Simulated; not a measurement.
# Al (Fm-3m): further runs, part 2 of 2

The steps go on from the part before.

## Step 5: Electrostatic potential, HF+D4

Contents of input.yaml:

```yaml
crystal:
  lattice:
    - [0.0, 2.024805, 2.024805]
    - [2.024805, 0.0, 2.024805]
    - [2.024805, 2.024805, 0.0]
  atoms:
    - { symbol: Al, position_ang: [0.0, 0.0, 0.0] }
hamiltonian:
  xc: hf
  pseudopotentials: { kind: nc, accuracy: stringent }
  dispersion: d4
kpoints:
  mp_grid: { grid: [7, 7, 7] }
scf:
  occupations: { method: fermi_dirac, width: 0.01 }
output:
  forces: true
  stress: true
  eigenvalues: true
  write_density: true
  write_potential: true
  elf: true
  volumetric_format: npy
```

Potentials or basis: PseudoDojo stringent (PBE files).

Command:

```
> dft run input.yaml --threads 1 --pin off --max-ram 2560MiB --backend cpu --events-out ev --progress --plain --runs-dir out
```

Log:

```text
Warning: The stringent table, which hamiltonian.pseudopotentials names, holds the potential of the library's standard table for Al (one content_sha256, or a second file that the publisher made of the same generator input, which states another). The run takes no other species from the library, so that hamiltonian.pseudopotentials.accuracy: standard would change no potential of it. The deck needs no change, but a comparison with a run at hamiltonian.pseudopotentials.accuracy: standard does not test the potential of Al. With hamiltonian.pseudopotentials.accuracy and source left out a run reads another potential of Al, from this project's own files. To test it, run on another potential, such as that of hamiltonian.pseudopotentials: {kind: paw}
Warning: output.stress: scf.convergence.dr2_threshold = 1e-7 eV (the SCF's general default) is looser than the 1e-10 eV advised for a printed stress (1e-10 eV for each atom of the cell: 1). What an SCF threshold leaves in a stress goes as its square root, and in the free energy as the threshold itself, and one threshold admits the most on a small cell: of the crystals measured, under no hybrid functional and no lock of the moments, on runs that ended without the residual-converged pass, on stresses that held no estimate of that error, the worst erred by over 100 MPa in a component at 1e-7 eV an atom and by under 5 at 1e-10. Set scf.convergence.dr2_threshold to 1e-10 eV or tighter. The threshold is an SCF's pass mark: one that does not reach it within its budget of iterations ends unconverged, or closes short of it on a stop that the run arms, and scf.convergence.dr2_threshold's page says what that costs each kind of run
Warning: output.stress: scf.exx.energy_threshold = 1e-6 eV is looser than the 1e-8 eV advised for a stress under a hybrid functional (1e-8 eV for each atom of the cell: 1). Every SCF of the exchange loop can meet its threshold on dr2 while the loop round them stops early: no threshold on dr2 bounds what that leaves in the stress. Set scf.exx.energy_threshold to 1e-8 eV or tighter. The threshold is the loop's pass mark: a loop that does not reach it within its budget of cycles ends unconverged, and scf.exx.energy_threshold's page has the law
Warning: RAYON_NUM_THREADS=1 ignored (pool sized by the plan → 1); use --threads N
Engine: dft, x86_64-unknown-linux-gnu
Pseudopotentials: kind: nc
Pseudopotential: Al, nc, valence charge 3, recommended cutoff 544.227725 eV (normal), Al.nc.paw (PseudoDojo's, or run here from an input of PseudoDojo's; its table is named by hamiltonian.pseudopotentials.accuracy)
Functional definition: HF
  exchange = exact_x
  correlation = 0
Crystal: 1 atoms, lattice volume = 16.603 Å³
Basis set: ecut = 544.227725 eV, 531 PW (Γ)
Bands: 6, of which v1, the nominal top of the filled ones, is band 2 counted from 1 (1 counted from 0)
Symmetry: 48 space group operations
Space group: Fm-3m (ITA 225), of the structure as read, at distance tolerance 2.6e-5 Å
k-points: 20 of 343
Non-local potential: Al, projectors of the file, l = 0: 2, l = 1: 2, l = 2: 2
Initial density: superposition of atomic densities (chi_scale 0.1, normalization cell)
Initial wavefunctions: pseudopotential atomic-orbital guess
Functional: x = pbe(κ = 0.804, μ = 0.2195149727645171), c = none, warm-up for x = 0 pbe(κ = 0.804, μ = 0.2195149727645171) + 1 exact, c = none
SCF iter   1: F=—  HF=-59.510150 eV  |F-HF|=—  |Δ(HF+E_count)|=         —  Δρ=2.00e-2  dr2=6.43e-2  ethr=1.00e-1  ⟨swp⟩=4.5  Hψ=444  notcnv=0
preconditioner: auto → none  [insulator: Δε(μ)=0.051 eV  Ē_g=13.174 eV  σ=0.010 eV  W_gap=0.60  n_scr=0 (ndim 8)  ℏωp=15.8 eV  f_vac=0.000  D(μ)=1.80/eV (n_scr^D=26)]
SCF iter   2: F=—  HF=-59.517967 eV  |F-HF|=—  |Δ(HF+E_count)|=   7.82e-3  Δρ=1.04e-2  dr2=1.69e-2  ethr=2.14e-3  ⟨swp⟩=3.3  Hψ=293  notcnv=0  defer=2
iter 3 solved again at ethr=6.75e-7 eV; its pass at ethr=5.63e-4 eV (dr2=2.02e-5 eV) is discarded
SCF iter   3: F=—  HF=-59.521843 eV  |F-HF|=—  |Δ(HF+E_count)|=   3.88e-3  Δρ=3.54e-4  dr2=1.91e-5  ethr=6.75e-7  ⟨swp⟩=4.7  Hψ=691  notcnv=0  defer=7
SCF iter   4: F=—  HF=-59.521860 eV  |F-HF|=—  |Δ(HF+E_count)|=   1.64e-5  Δρ=5.50e-5  dr2=5.40e-7  ethr=6.36e-7  ⟨swp⟩=2.2  Hψ=168  notcnv=0  defer=3
SCF iter   5: F=-59.521860 eV  HF=-59.521860 eV  |F-HF|=2.50e-9  |Δ(HF+E_count)|=   3.33e-7  Δρ=3.43e-6  dr2=9.24e-10  ethr=1.80e-8  ⟨swp⟩=3.0  Hψ=184  notcnv=0  defer=3
SCF 1 converged in 5 iterations: F = -59.521860 eV  dr2 = 9.24e-10
Initial density: handed on by an earlier stage of this run
Initial wavefunctions: those handed on with the density
Functional: x = 0 pbe(κ = 0.804, μ = 0.2195149727645171) + 1 exact, c = none
Exchange kernel: α = 1.0000, full range, Wigner–Seitz truncation, v(0) = 11055.0647 eV·Å³, q-mesh 7×7×7, nearest image of the exchange supercell L = 20.04 Å, pair-density grid 12×12×12 (sized by the pseudopotential files, 18×18×18 at the most), exact exchange by density-matrix convolution
Frozen-core exchange: scaled_semilocal
iter 1 solved again at ethr=3.05e-4 eV; its pass at ethr=1.00e-1 eV (dr2=9.14e-3 eV) is discarded
SCF iter   1: F=—  HF=-52.757665 eV  |F-HF|=—  |Δ(HF+E_count)|=         —  Δρ=7.81e-3  dr2=2.57e-2  ethr=3.05e-4  ⟨swp⟩=4.0  Hψ=669  notcnv=0
preconditioner: auto → none  [insulator: Δε(μ)=2.325 eV  Ē_g=20.742 eV  σ=0.010 eV  W_gap=0.63  n_scr=0 (ndim 8)  ℏωp=14.9 eV  f_vac=0.000  D(μ)=1.64/eV (n_scr^D=14)]
SCF iter   2: F=—  HF=-52.749937 eV  |F-HF|=—  |Δ(HF+E_count)|=   7.73e-3  Δρ=3.39e-3  dr2=1.55e-2  ethr=3.05e-4  ⟨swp⟩=2.0  Hψ=240  notcnv=0
SCF iter   3: F=—  HF=-52.748188 eV  |F-HF|=—  |Δ(HF+E_count)|=   1.75e-3  Δρ=9.26e-5  dr2=1.24e-2  ethr=6.77e-5  ⟨swp⟩=3.1  Hψ=349  notcnv=0
[... 41 lines left out ...]
SCF iter   6: F=—  HF=-52.791386 eV  |F-HF|=—  |Δ(HF+E_count)|=  7.32e-10  Δρ=1.22e-7  dr2=1.53e-6  ethr=1.63e-12  ⟨swp⟩=3.1  Hψ=182  notcnv=0
SCF iter   7: F=—  HF=-52.791390 eV  |F-HF|=—  |Δ(HF+E_count)|=   4.27e-6  Δρ=1.38e-5  dr2=3.25e-7  ethr=1.00e-12  ⟨swp⟩=5.8  Hψ=261  notcnv=0
SCF iter   8: F=—  HF=-52.791390 eV  |F-HF|=—  |Δ(HF+E_count)|=   2.49e-8  Δρ=2.86e-7  dr2=2.82e-7  ethr=1.00e-12  ⟨swp⟩=4.7  Hψ=223  notcnv=0
Mixer restart at iter 8: flushing history
SCF iter   9: F=—  HF=-52.791391 eV  |F-HF|=—  |Δ(HF+E_count)|=   6.97e-7  Δρ=6.65e-6  dr2=6.64e-8  ethr=1.00e-12  ⟨swp⟩=5.2  Hψ=245  notcnv=0
SCF iter  10: F=—  HF=-52.791391 eV  |F-HF|=—  |Δ(HF+E_count)|=   1.32e-7  Δρ=3.09e-6  dr2=1.72e-8  ethr=1.00e-12  ⟨swp⟩=4.7  Hψ=229  notcnv=0
SCF iter  11: F=-52.791391 eV  HF=-52.791391 eV  |F-HF|=5.56e-12  |Δ(HF+E_count)|=   3.39e-8  Δρ=1.88e-7  dr2=5.20e-11  ethr=1.00e-12  ⟨swp⟩=4.7  Hψ=230  notcnv=0
SCF 6 converged in 11 iterations: F = -52.791391 eV  dr2 = 5.20e-11
  Residual-converged pass: ⟨swp⟩=1.6  Hψ=136  notcnv=0  max |occ|·‖R‖ = 2.4e-6 eV (tolerance 2.4e-6 eV)  dr2=5.20e-11  max |Δocc| = 0.0e0
hybrid outer 5: dexx = +1.524e-5 eV, tail = 7.41e-7 eV, Δε = 1.17e-2 eV (about 2.83e-3 eV left of the loop's levels)
Exchange kernel: α = 1.0000, full range, Wigner–Seitz truncation, v(0) = 11055.0647 eV·Å³, q-mesh 7×7×7, nearest image of the exchange supercell L = 20.04 Å, pair-density grid 12×12×12 (sized by the pseudopotential files, 18×18×18 at the most), exact exchange by density-matrix convolution
Frozen-core exchange: scaled_semilocal
SCF iter   1: F=—  HF=-52.791391 eV  |F-HF|=—  |Δ(HF+E_count)|=         —  Δρ=4.57e-7  dr2=5.35e-11  ethr=4.44e-9  ⟨swp⟩=3.9  Hψ=312  notcnv=0
preconditioner: auto → none  [insulator: Δε(μ)=2.677 eV  Ē_g=20.792 eV  σ=0.010 eV  W_gap=0.63  n_scr=0 (ndim 8)  ℏωp=14.9 eV  f_vac=0.000  D(μ)=1.64/eV (n_scr^D=14)]
SCF iter   2: F=-52.791391 eV  HF=-52.791391 eV  |F-HF|=1.22e-11  |Δ(HF+E_count)|=  5.85e-11  Δρ=3.02e-7  dr2=1.74e-11  ethr=1.00e-12  ⟨swp⟩=3.8  Hψ=199  notcnv=0
SCF 7 converged in 2 iterations: F = -52.791391 eV  dr2 = 1.74e-11
  Residual-converged pass: ⟨swp⟩=1.6  Hψ=135  notcnv=0  max |occ|·‖R‖ = 2.3e-6 eV (tolerance 2.4e-6 eV)  dr2=1.73e-11  max |Δocc| = 0.0e0
hybrid outer 6: dexx = +1.097e-10 eV, tail = 3.67e-11 eV, Δε = 3.61e-5 eV (about 1.03e-5 eV left of the loop's levels), ΔF = 2.73e-34 eV/Å (tail 1.50e-34)
hybrid SCF converged: 6 outer / 30 inner (+5 warm-up), last move |dexx| = 1.10e-10 eV, tail = 3.67e-11 eV
Stability not checked: this state was not tested for a lower state beside it, because the functional holds exact exchange (a hybrid, or Hartree-Fock), whose exchange loop this test does not read (fock_operator; see scf.lower_state_search)
Free energy (F): -52.791391 eV
Frozen-core exchange: scaled_semilocal
Harris-Foulkes:  -52.791391 eV  (|F-HF|=1.22e-11)
Internal energy: -52.790928 eV  (E = F + TS)
E sigma→0 (E₀):  -52.791159 eV
Entropy (-TS):   -0.000463 eV (-0.463 meV/atom)
Fermi energy:    8.956014 eV
--- Per-component energies (eV) ---
  E_band       = 3.035361
  E_kinetic    = 23.047576
  E_local      = 7.613592  (includes V_loc(G=0)·N_el)
  E_nonlocal   = 8.890489
  E_hartree    = 0.155024
  E_xc         = 0.000000
  E_vxc        = 0.000000  (∫ρ·V_xc dr)
  E_exx        = -18.413172  (= α·E_x^exact, valence–valence)
  E_ewald      = -73.363052
  E_disp       = -0.721385  (pairwise vdW)
  E_smearing   = -0.000463  (= −TS)
  E_closure    = 0.000000  (closes the sum)
  Σ components = -52.791391   (vs F -52.791391, Δ=0.00e0)
--- Forces (eV/Å), atoms counted from 1 ---
  atom   1  Al     0.00000000    -0.00000000     0.00000000
  max |Σ_I F_I| component: 5.14e-34 eV/Å
--- Stress (GPa, compression-positive) ---
       -0.473971       0.000000       0.000000
        0.000000      -0.473971       0.000000
        0.000000      -0.000000      -0.473971
  P = ⅓ Tr σ = -0.4740 GPa (-4.740 kbar)
--- Band table (eV; the first three rows and the last of 20) ---
  k-point 0: bands = ["-9.4710", "27.6639", "27.6639", "27.6639", "29.6117", "29.6117"]
  k-point 1: bands = ["-8.6222", "21.6116", "26.4707", "26.4707", "29.7457", "31.6469"]
  k-point 2: bands = ["-6.2049", "13.9407", "25.6492", "25.6492", "29.2271", "29.4988"]
  k-point 19: bands = ["5.2467", "5.8452", "11.7326", "16.1795", "27.7145", "32.7794"]
```

rho_z.tsv:

```text
# z_ang	rho[e/angstrom^3]
# format = dft-planar-average/11
# lattice	0.000000000	2.024805000	2.024805000
# lattice	2.024805000	0.000000000	2.024805000
# lattice	2.024805000	2.024805000	0.000000000
# sites	1
# site	13	0.000000000	0.000000000	0.000000000
0.000000	1.770737e-1
0.119313	1.773213e-1
0.238626	1.780198e-1
0.357938	1.790574e-1
0.477251	1.802868e-1
0.596564	1.815256e-1
[... 16 lines left out ...]
2.624881	1.780198e-1
2.744194	1.773213e-1
```

It took 5.2 s on 1 thread of INTEL XEON PLATINUM 8581C at 2.30GHz (Emerald Rapids), shared host; peak memory 0.42 GiB.

What came out:

```
Free energy            : -52.7914 eV
Pressure               : -0.5 GPa
Band gap on the k mesh : none (metal or under the smearing width)
```

Levels at points of the mesh, in eV from the Fermi level:
```
           k point  band 1  band 2  band 3  band 4  band 5  band 6
(0.00, 0.00, 0.00)  -18.43   18.71   18.71   18.71   20.66   20.66
```

Caveat: the k mesh is coarse (spacing up to 0.38 Å⁻¹), so the values aren't converged, least of all with exact exchange; the potentials were made for another functional, which shifts forces and pressure; pairwise dispersion overbinds metals, which lowers pressure and volume; the thresholds are loose for stress.

## Step 6: The runs side by side

```tsv
task	level	potentials or basis	spin	cell	k mesh	cutoff (eV)	smearing	other keys	mesh quality	gap on the mesh (eV)	pressure (GPa)
atomic charges	HISS	JTH PAW	off	as given	7 × 7 × 7	570	fermi-dirac 0.05 eV	-	coarse	none	-3.2
single point	revPBE+D3(BJ)-ATM	built-in PAW	non-collinear, random start, SOC	cell strained at random at fixed volume	8 × 9 × 9	420	methfessel-paxton 0.05 eV	scf.mixing.algorithm = broyden; scf.mixing.beta = 0.7	not flagged	none	-5.6
electrostatic potential	HF+D4	PseudoDojo stringent (PBE files)	off	as given	7 × 7 × 7	544	fermi-dirac 0.01 eV	-	coarse	none	-0.5
```

Caveats: some runs use coarse meshes; the thresholds are loose for stress; pairwise dispersion overbinds metals, which lowers pressure and volume (some runs); the PAW data sets come from PBE, with cores solved anew for the run's functional, which leaves a small shift of forces and pressure (some runs); the starting moments weren't kept (some runs); the potentials were made for another functional, which shifts forces and pressure (some runs).

Absolute energies hang on the potentials; compare differences alone.
